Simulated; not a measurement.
## Field gradients at the nuclei in ZnSO4

The cell is an entry of the Crystallography Open Database (COD), ions relaxed with PBE at fixed cell.

```
Zn S O
1.0
     8.60400    0.00000    0.00000
     0.00000    6.74600    0.00000
     0.00000    0.00000    4.77400
Zn S O
4 4 16
Cartesian
  0.0000 0.0000 0.0000
  4.3020 0.0000 2.3870
  4.3020 3.3730 2.3870
  0.0000 3.3730 0.0000
  1.5386 1.6865 2.2544
  2.7634 5.0595 4.6414
  5.8406 1.6865 0.1326
  7.0654 5.0595 2.5196
  1.1040 1.6865 3.6845
  3.1980 5.0595 1.2975
  5.4060 1.6865 3.4765
  7.5000 5.0595 1.0895
  3.0546 1.6865 2.1503
  1.2474 5.0595 4.5373
  7.3566 1.6865 0.2367
  5.5494 5.0595 2.6237
  1.0751 0.4430 1.6060
  3.2269 6.3030 3.9930
  5.3771 2.9300 0.7810
  7.5289 3.8160 3.1680
  7.5289 6.3030 3.1680
  5.3771 0.4430 0.7810
  3.2269 3.8160 3.9930
  1.0751 2.9300 1.6060
```

Atom numbers follow the list; atoms alike are taken as one site, whose name carries the number of the first.

Level of theory: DFT, PBE, plane waves and PAW, scalar-relativistic, 420 eV cutoff, Γ-centred 3×3×4 k-points, Fermi–Dirac smearing 0.02 eV.

Conventions: |V_zz| ≥ |V_yy| ≥ |V_xx|, η = (V_xx − V_yy)/V_zz, C_Q = eQV_zz/h. Directions are in the Cartesian axes of the cell vectors above, for the atom listed; none is given where the gradient is under 0.02 or η is above 0.95.

| site | first atom | first shell | V_zz (10²¹ V/m²) | η | direction of V_zz (x, y, z) |
| --- | --- | --- | --- | --- | --- |
| Zn | 1 | 6 O at 1.98–2.29 Å | 6.68 | 0.76 | 0.65 0.47 -0.60 |
| S | 5 | 4 O at 1.48–1.52 Å | -1.02 | 0.76 | 0.12 0.00 0.99 |
| O9 | 9 | 1 S at 1.49 Å, 2 Zn at 2.29 Å | 14.16 | 0.28 | -0.36 0.00 0.93 |
| O13 | 13 | 1 S at 1.52 Å, 2 Zn at 2.11 Å | 14.34 | 0.49 | 1.00 0.00 -0.09 |
| O17 | 17 | 1 S at 1.48 Å, 1 Zn at 1.98 Å, angle 136° | 14.39 | 0.30 | 0.36 0.77 0.52 |

At O9 and O13 V_zz points along its shortest bond, to S (within 4°) in each case. At O17 V_zz points along the shorter of its two bonds, to S (within 7°).

The run behind this (24 atoms in its input) took 1.7 min on one thread of Arm Neoverse V2. The command was `dft run input.yaml --threads 1 --pin off --max-ram 3072MiB --backend cpu --events-out ev --progress --plain --runs-dir out`. The host was shared, and the program was a development build.
